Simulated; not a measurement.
# Ti3In (I4/mmm): further runs, part 2 of 2

The steps go on from the part before.

### Step 4. Relaxation of cell and atoms, BLYP

The input, input.yaml:

```yaml
crystal:
  lattice:
    - [-2.04427, 2.04427, 4.367369]
    - [2.04427, -2.04427, 4.367369]
    - [2.04427, 2.04427, -4.367369]
  atoms:
    - { symbol: In, position: [0.0, 0.0, 0.0] }
    - { symbol: Ti, position: [0.5, 0.5, 0.0] }
    - { symbol: Ti, position: [0.25, 0.75, 0.5] }
    - { symbol: Ti, position: [0.75, 0.25, 0.5] }
hamiltonian:
  xc: blyp
  pseudopotentials: { kind: paw }
kpoints:
  mp_grid: { grid: [9, 9, 9] }
scf:
  occupations: { method: fermi_dirac, width: 0.05 }
output:
  forces: true
  stress: true
  eigenvalues: true
relax:
  f_tol: 0.01
  max_steps: 40
  cell: { stress_tol: 0.05 }
```

Potentials or basis: built-in PAW.

Command:

```sh
$ dft run input.yaml --threads 2 --pin off --max-ram 5632MiB --backend cpu --events-out ev --progress --plain --runs-dir out
```

Log:

```text
Warning: RAYON_NUM_THREADS=2 ignored (pool sized by the plan → 2); use --threads N
Engine: dft, aarch64-unknown-linux-gnu
Pseudopotentials: kind: paw
Pseudopotential: In, paw, valence charge 13, recommended cutoff 420 eV (normal), In.paw
Pseudopotential: Ti, paw, valence charge 12, recommended cutoff 420 eV (normal), Ti.paw
Functional definition: BLYP
  parameter beta = 0.0042
  parameter a = 0.04918
  parameter b = 0.132
  parameter c = 0.2533
  parameter d = 0.349
  exchange = b88_x(beta = beta)
  correlation = lyp_c(a = a, b = b, c = c, d = d)
Crystal: 4 atoms, lattice volume = 73.006 Å³
Basis set: ecut = 420 eV, 1403 PW (Γ), exchange–correlation on 72×72×72 points (8 copies of the dense FFT grid, shifted against one another)
Bands: 30, of which v1, the nominal top of the filled ones, is band 25 counted from 1 (24 counted from 0)
Symmetry: 16 space group operations
Space group: I4/mmm (ITA 139), of the structure as read, at distance tolerance 4.2e-5 Å
k-points: 75 of 729
[... 100 lines left out ...]
--- Forces (eV/Å), atoms counted from 1 ---
  atom   1  In    -0.00000000     0.00000000     0.00000000
  atom   2  Ti     0.00000000     0.00000000     0.00000000
  atom   3  Ti    -0.00000000     0.00000000     0.00000000
  atom   4  Ti    -0.00000000     0.00000000     0.00000000
  max |Σ_I F_I| component: 3.47e-18 eV/Å
--- Stress (GPa, compression-positive) ---
        0.006922      -0.000000      -0.000000
       -0.000000       0.006922       0.000000
        0.000000      -0.000000       0.005601
  P = ⅓ Tr σ = 0.0065 GPa (0.065 kbar)
--- Band table (eV; the first three rows and the last of 75) ---
  k-point 0: bands = ["-43.5186", "-43.4223", "-43.3587", "-19.9682", "-19.9269", "-19.9269", "-19.8572", "-19.8572", "-19.7904", "-19.5989", "-19.5451", "-19.5451", "-0.8464", "-0.8414", "-0.8127", "-0.7932", "-0.7932", "5.3715", "11.1767", "11.3958", "12.1953", "12.1953", "12.4003", "13.1251", "13.5313", "13.5313", "13.6914", "14.6274", "14.8719", "14.9107"]
  k-point 1: bands = ["-43.5162", "-43.4199", "-43.3633", "-19.9619", "-19.9410", "-19.9284", "-19.8624", "-19.8187", "-19.7807", "-19.6008", "-19.5872", "-19.5423", "-0.8427", "-0.8283", "-0.8046", "-0.7971", "-0.7934", "5.6030", "11.2737", "11.4931", "11.7352", "12.1278", "12.5699", "13.2589", "13.2964", "13.3313", "13.6036", "14.6023", "14.9297", "14.9726"]
  k-point 2: bands = ["-43.5107", "-43.4132", "-43.3750", "-19.9714", "-19.9523", "-19.9313", "-19.8664", "-19.7616", "-19.7203", "-19.6928", "-19.6081", "-19.5353", "-0.8424", "-0.8071", "-0.7957", "-0.7951", "-0.7870", "6.2508", "10.6667", "11.7204", "11.8802", "12.0002", "12.7551", "12.8173", "13.0094", "13.4397", "13.6016", "14.6248", "14.6278", "15.1070"]
  k-point 74: bands = ["-43.5026", "-43.4359", "-43.3612", "-19.9825", "-19.9774", "-19.8655", "-19.7897", "-19.7892", "-19.7892", "-19.7115", "-19.5616", "-19.5554", "-0.8498", "-0.8414", "-0.8078", "-0.8043", "-0.8020", "6.5833", "8.9487", "11.2811", "11.9969", "12.3917", "12.3921", "12.7128", "13.5665", "13.7044", "14.1319", "14.9520", "14.9767", "15.1453"]
--- Relaxed structure (4 steps of the walk, 3 accepted, 1 SCFs on fresh bases) ---
  F+E_penalty+E_count = -13131.78825729 eV   max|allowed force component| = 2.602e-18 eV/Å   (the final SCF, on the basis selected at the relaxed cell)
  cell:  # Å, volume = 75.1652 Å³
    - [-2.058852102941295, 2.058852102941295, 4.4330884255783625]
    - [2.058852102941295, -2.058852102941295, 4.4330884255783625]
    - [2.058852102941295, 2.058852102941295, -4.4330884255783625]
  atoms:
    - { symbol: In, position: [-2.070068857323267e-37, -5.750191270342409e-37, -7.820260127665675e-37] }
    - { symbol: Ti, position: [0.5, 0.5, -6.187549879985286e-37] }
    - { symbol: Ti, position: [0.25, 0.75, 0.5] }
    - { symbol: Ti, position: [0.75, 0.25, 0.5] }
```

Run time: 25 s. Hardware: 2 threads of Arm Neoverse V2, shared host; peak memory 0.46 GiB.

Results:

| Property | Result |
| --- | --- |
| Free energy | -13131.7883 eV |
| Relaxed volume | 18.79 Å³/atom |
| Relaxed cell | a = 5.304 Å, b = 5.304 Å, c = 5.304 Å, α = 134.32°, β = 134.32°, γ = 66.59° |
| Space group after relaxing (to 0.05 Å) | I4/mmm (No. 139) |
| Energy gained by relaxing | 5.2 meV/atom |
| Ionic steps | 4 |
| Pressure after relaxing | 0.0 GPa |
| Band gap on the k mesh | none (metal or under the smearing width) |

The path:
```csv
step,energy change (eV),largest force (eV/Å),volume (Å³)
1,0.0000,0.0000,73.01
2,-0.0202,0.0000,75.31
3,-0.0203,0.0000,75.17
4,-0.0207,0.0000,75.17
```

Final structure:
```
In Ti
1.0
    -2.05885    2.05885    4.43309
     2.05885   -2.05885    4.43309
     2.05885    2.05885   -4.43309
In Ti
1 3
Direct
  0.00000 0.00000 0.00000
  0.50000 0.50000 0.00000
  0.25000 0.75000 0.50000
  0.75000 0.25000 0.50000
```

Levels at points of the mesh, in eV from the Fermi level:
| k point | band 20 | band 21 | band 22 | band 23 | band 24 | band 25 | band 26 | band 27 | band 28 | band 29 |
| --- | --- | --- | --- | --- | --- | --- | --- | --- | --- | --- |
| (0.00, 0.00, 0.00) | -1.84 | -1.04 | -1.04 | -0.83 | -0.11 | 0.30 | 0.30 | 0.46 | 1.39 | 1.64 |

Caveat: the plane-wave basis is chosen anew once the cell has moved, so the energies of steps on either side of that aren't comparable; the PAW data sets come from PBE, with cores solved anew for the run's functional, which leaves a small shift of forces and pressure.

### Step 5. Relaxation of cell and atoms, r2SCAN

input.yaml: that of step 4 with these lines changed.

```diff
@@ -11,3 +11,3 @@
 hamiltonian:
-  xc: blyp
+  xc: r2scan
   pseudopotentials: { kind: paw }
```

Command:

```sh
$ dft run input.yaml --threads 2 --pin off --max-ram 5632MiB --backend cpu --events-out ev --progress --plain --runs-dir out
```

It took 55 s on 2 threads of Arm Neoverse V2, shared host; peak memory 0.76 GiB.

It converged, with:

| Property | Result |
| --- | --- |
| Free energy | -13125.6979 eV |
| Relaxed volume | 18.00 Å³/atom |
| Relaxed cell | a = 5.239 Å, b = 5.239 Å, c = 5.239 Å, α = 134.51°, β = 134.51°, γ = 66.30° |
| Space group after relaxing (to 0.05 Å) | I4/mmm (No. 139) |
| Energy gained by relaxing | 2.0 meV/atom |
| Ionic steps | 4 |
| Pressure after relaxing | 0.0 GPa |
| Band gap on the k mesh | none (metal or under the smearing width) |

Step by step:
```tsv
step	energy change (eV)	largest force (eV/Å)	volume (Å³)
1	0.0000	0.0000	73.01
2	-0.0082	0.0000	72.02
3	-0.0084	0.0000	71.98
4	-0.0079	0.0000	71.98
```

Final structure:
```cif
data_structure
_symmetry_space_group_name_H-M 'P 1'
_symmetry_Int_Tables_number 1
_cell_length_a 5.2386
_cell_length_b 5.2386
_cell_length_c 5.2386
_cell_angle_alpha 134.505
_cell_angle_beta 134.505
_cell_angle_gamma 66.300
_cell_volume 71.98
loop_
_atom_site_label
_atom_site_type_symbol
_atom_site_fract_x
_atom_site_fract_y
_atom_site_fract_z
_atom_site_occupancy
In1 In 0.00000 0.00000 0.00000 1
Ti1 Ti 0.50000 0.50000 0.00000 1
Ti2 Ti 0.25000 0.75000 0.50000 1
Ti3 Ti 0.75000 0.25000 0.50000 1
```

Levels at points of the mesh, in eV from the Fermi level:
| k point | band 22 | band 23 | band 24 | band 25 | band 26 | band 27 |
| --- | --- | --- | --- | --- | --- | --- |
| (0.00, 0.00, 0.00) | -1.16 | -0.88 | -0.13 | 0.23 | 0.38 | 0.38 |

Caveat: the plane-wave basis is chosen anew once the cell has moved, so the energies of steps on either side of that aren't comparable; the PAW data sets come from PBE, with cores solved anew for the run's functional, which leaves a small shift of forces and pressure.

### Step 6. The runs side by side

```csv
level,cutoff (eV),gap on the mesh (eV),pressure (GPa),relaxed volume (Å³/atom)
RPBE,420,none,0.0,18.73
revPBE,420,none,0.0,18.58
BLYP,420,none,0.0,18.79
r2SCAN,500,none,0.0,18.00
```

Alike in all rows: task relaxation of cell and atoms; potentials or basis built-in PAW; no spin polarisation; cell relaxed; k mesh 9 × 9 × 9; smearing fermi-dirac 0.05 eV.

Caveats: the plane-wave basis is chosen anew once the cell has moved, so the energies of steps on either side of that aren't comparable; the PAW data sets come from PBE, with cores solved anew for the run's functional, which leaves a small shift of forces and pressure.

Absolute energies hang on the potentials; compare differences alone.
